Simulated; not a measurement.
# CuPd (Skaergaardite): properties at the relaxed cell

An exercise on one series of results from a longer session: the logs are not shown, and one member is left open.

Computed with an electronic-structure code (DFT PBE, scalar-relativistic, plane waves, PAW, unless a step's input says otherwise).

1 further run of the same task is left out (set aside as unsound or not needed).

**Starting point**

It takes space group Pm-3m (No. 221, cubic). The conventional cell has a = 3.015 Å, b = 3.015 Å, c = 3.015 Å, α = 90.00°, β = 90.00°, γ = 90.00°. Cu (site symmetry m-3m) has 8 Pd at 2.61 Å as nearest neighbours. Pd (site symmetry m-3m) has 8 Cu at 2.61 Å as nearest neighbours.

As a file:

```
CELL_PARAMETERS angstrom
3.01479 0.00000 0.00000
0.00000 3.01479 0.00000
0.00000 0.00000 3.01479
ATOMIC_POSITIONS crystal
Cu 0.00000 0.00000 0.00000
Pd 0.50000 0.50000 0.50000
```

This cell was relaxed beforehand with the same method: volume 13.70 Å³/atom, gap on the mesh none (metal).

The first run:

input.yaml reads:

```yaml
crystal:
  lattice:
    - [3.0147878233, 0.0, 0.0]
    - [0.0, 3.0147878233, 0.0]
    - [0.0, 0.0, 3.0147878233]
  atoms:
    - { symbol: Cu, position: [0.0, 0.0, 0.0] }
    - { symbol: Pd, position: [0.5, 0.5, 0.5] }
basis:
  ecutwfc: 420
kpoints:
  mp_grid: { grid: [14, 14, 14] }
  band_path:
    path:
      - [[0.0, 0.0, 0.0], [0.0, 0.5, 0.0], [0.5, 0.5, 0.0], [0.0, 0.0, 0.0], [0.5, 0.5, 0.5], [0.0, 0.5, 0.0]]
      - [[0.5, 0.5, 0.5], [0.5, 0.5, 0.0]]
    npoints: 14
hamiltonian:
  xc: pbe
scf:
  occupations: { method: gaussian, width: 0.1 }
  n_extra_bands: 6
output:
  forces: true
  stress: true
  eigenvalues: true
  populations: true
  dos: { projected: true, de: 0.02, nscf_kmesh: { grid: [21, 21, 21] } }
  bader: true
  write_density: true
  write_potential: true
  elf: true
  volumetric_format: npy
```

Run with:

```console
dft run input.yaml --threads 1 --pin off --max-ram 2560MiB --backend cpu --events-out ev --progress --plain --runs-dir out
```

Among the steps run: Static run: bands, density of states and charges; Relaxing with PBEsol; The cell under LDA; Relaxing with PBE+D3(BJ).

One table of the session follows, with a row left open; its other results are not shown here.

It belongs to the step «Relaxed cells side by side». 

```
functional  a (Å)  b (Å)  c (Å)  volume (Å³/atom)
       PBE  3.015  3.015  3.015             13.70
    PBEsol  2.961  2.961  2.961             12.99
       LDA      ?      ?      ?                 ?
PBE+D3(BJ)  2.968  2.968  2.968             13.07
```

Estimate the missing values for LDA.

The run gave: a (Å): 2.930; b (Å): 2.930; c (Å): 2.930; volume (Å³/atom): 12.57. In the column «a (Å)» it is the lowest.

Wall-clock times with 2 atoms in the input, where recorded: PBEsol cell relaxation, 16 s; PBE+D3(BJ) cell relaxation, 18 s; LDA cell relaxation, 19 s; PBE cell relaxation, 20 s; PBE single point, 26 s; PBE single point with spin-orbit coupling, 57 s. They ran on one thread of AMD EPYC 7B13 (Zen 3) or Arm Neoverse V1. The times give a sense of scale, and aren't a controlled comparison. The hosts were shared with other jobs. The program was a development build.
